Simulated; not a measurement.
## Varying the input for SrGa₂

The reference input for the program (plane-wave DFT with PAW):

```yaml
crystal:
  lattice:
    - [4.3078587094, 0.0, 0.0]
    - [-2.1539293547, 3.7307150782, 0.0]
    - [0.0, 0.0, 4.80054429]
  atoms:
    - { symbol: Sr, position: [0.0, 0.0, 0.0] }
    - { symbol: Ga, position: [0.33333333, 0.66666667, 0.5] }
    - { symbol: Ga, position: [0.66666667, 0.33333333, 0.5] }
basis:
  ecutwfc: 420
kpoints:
  mp_grid: { grid: [6, 6, 4] }
hamiltonian:
  xc: pbe
scf:
  occupations: { method: gaussian, width: 0.1 }
output:
  forces: true
  stress: true
  eigenvalues: true
```

Command:

```bash
dft run input.yaml --threads 1 --pin off --max-ram 1331MiB --backend cpu --events-out ev --progress --plain --runs-dir out
```

The run converges in 7 SCF iterations on 21 irreducible k-points: pressure 1.11 GPa, no gap.

The inputs are trials, many of them unsound on purpose. Their numbers show the effect of the settings and aren't properties of the material. Each trial's input is given as a difference from the reference's; energies are extrapolated to zero smearing where there is one, and pressure is positive in compression. Charged cells sit in a uniform background, and their pressures hang on that convention.

Trial 1:

```diff
 hamiltonian:
-  xc: pbe
+  xc: rpbe
```

The run converges in 8 SCF iterations on 21 irreducible k-points: pressure 2.87 GPa, no gap.

Trial 2:

```diff
 crystal:
   atoms:
-    - { symbol: Ga, position: [0.66666667, 0.33333333, 0.5] }
+    - { symbol: Ga, position: [0.6666666667, 0.3333333333, 0.5], spin: 0.1 }
 kpoints:
-  mp_grid: { grid: [6, 6, 4] }
+  mp_grid: { grid: [3, 3, 2], shift: [0.5, 0.5, 0] }
 scf:
-  occupations: { method: gaussian, width: 0.1 }
+  occupations: { method: gaussian, width: 0.36 }
+  lower_state_search: "off"
+  convergence: { dr2_threshold: "1e-4 eV" }
 output:
+  populations: true
+magnetization:
+  spin_polarized: true
```

The run converges in 14 SCF iterations on 8 irreducible k-points: energy 2.24 meV per atom below the reference, pressure 1.24 GPa, largest force 0.459 eV/Å, no gap, cell moment 0.00 μB. It warns that the SCF threshold is loose for the forces; that the starting moments were lost; that the SCF threshold is loose for the stress; that the mesh lowers the symmetry.

Trial 3:

```diff
 scf:
-  occupations: { method: gaussian, width: 0.1 }
+  occupations: { method: tetrahedron }
```

The run converges in 9 SCF iterations on 21 irreducible k-points: energy 1.49 meV per atom below the reference, pressure 1.19 GPa, no gap. It warns that the printed bands weren't solved further after the SCF; that forces and stress under tetrahedra may miss the energy's slope.

Trial 4:

```diff
 basis:
-  ecutwfc: 420
+  ecutwfc: 270
 scf:
-  occupations: { method: gaussian, width: 0.1 }
+  occupations: { method: fermi_dirac, width: "1000 K" }
+  lower_state_search: standard
```

The run converges in 8 SCF iterations on 21 irreducible k-points: energy 352 meV per atom above the reference, pressure 1.17 GPa, no gap. It warns that the cutoff lies under the recommended one, 420 eV for these potentials.

Trial 5:

```diff
+total_charge: 0.1
 basis:
-  ecutwfc: 420
+  ecutwfc: 330
```

The run converges in 8 SCF iterations on 21 irreducible k-points: pressure 2.12 GPa (with the neutralising background of the charged cell), no gap. It warns that the cutoff lies under the recommended one, 420 eV for these potentials.

Wall time of the runs with 3 atoms in the input: PBE single point (5 runs), 2.5 to 12 s each; RPBE single point, 5.2 s. They ran on one thread (processor not recorded). This isn't a like-for-like benchmark. The program was a development build.
